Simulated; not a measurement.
TePt:

```xyz
4
Lattice="1.9816 1.1441 6.6610 -1.9816 1.1441 6.6610 0.0000 -2.2881 6.6610" Properties=species:S:1:pos:R:3 pbc="T T T"
Pt    0.0000    0.0000    2.5911
Pt    0.0000    0.0000   17.3920
Te    0.0000    0.0000    8.0332
Te    0.0000    0.0000   11.9499
```

Base run:

```yaml
Program: an electronic-structure code
Functional: PBEsol
Potentials_or_basis: built-in PAW
Cutoff: "420 eV (not typed: the program's choice for these potentials)"
k_mesh: 8 × 8 × 8
Occupations: gaussian, width 0.05 eV
Spin: no spin polarisation
```

Its results: band gap on the k mesh none (metal or under the smearing width); pressure -0.4 GPa; largest force 0.188 eV/Å.

Question: The run is repeated on the same cell with these changes: functional from PBEsol to PBE; occupations from gaussian, width 0.05 eV to gaussian, width 0.1 eV. What comes out?

Answer: Band gap on the k mesh none (metal or under the smearing width); pressure 5.0 GPa; largest force 0.380 eV/Å.

Caveats: the PAW data sets come from PBE, with cores solved anew for the run's functional, which leaves a small shift of forces and pressure (some runs).

Wall times with 4 atoms in the input: PBEsol single point, 3.5 s; PBE single point, 4.4 s. They ran on 2 threads of Intel Xeon 6975P-C (Granite Rapids). This isn't a like-for-like benchmark. The hosts were shared, so the times are rough. The program was a development build.
